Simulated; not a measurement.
How much do the gradients of Ta₂C depend on the method?

Cell: a structure deposited in the COD, its atoms then relaxed with PBE in this cell.

```
Ta C
1.0
     3.10590    0.00000    0.00000
    -1.55295    2.68979    0.00000
     0.00000    0.00000    4.94640
Ta C
2 1
Direct
  0.33333 0.66667 0.25352
  0.66667 0.33333 0.74648
  0.00000 0.00000 0.00000
```

Atoms are numbered from 1 in the order listed; like atoms form one site, named after its first atom.

First run. All values are calculated (DFT, PBE, plane waves and PAW, scalar-relativistic, 420 eV cutoff, Γ-centred 17×17×10 k-points, Fermi–Dirac smearing 0.05 eV), not measured.

```
site  atom  V_zz (10²¹ V/m²)     η
  Ta     1             -8.42  0.00
```

Second run. The same atoms and settings, except that spin–orbit coupling is included (fully relativistic PAW files).

Question: Given the first result, estimate the second.

Answer: 

```json
{"site": "Ta", "atom": "1", "V_zz": "-8.69", "η": "0.00", "change of V_zz": "-0.27"}
```

The largest change of V_zz is on Ta, from -8.42 to -8.69. In per cent, |V_zz| changes by +3 on Ta (all sites that start above 2). Sites with |V_zz| of 0.02 or less aren't listed.

The run finds no gap above 0.1 eV (a metal, or nearly one), so the gradients can move by 10 % or more with the k-mesh. With these PAW files V_zz is typically within 2 to 3 % of all-electron values, but misses above 10 % occur on Ta.

Of two timed runs behind this (inputs of 3 atoms), the shorter took 32 s of wall time and the longer 2.1 min, on one thread of Intel Xeon Platinum 8259CL (Skylake/Cascade Lake). Launch command: `dft run input.yaml --threads 1 --pin off --max-ram 3072MiB --backend cpu --events-out ev --progress --plain --runs-dir out`. The hosts were shared, and the program was a development build.
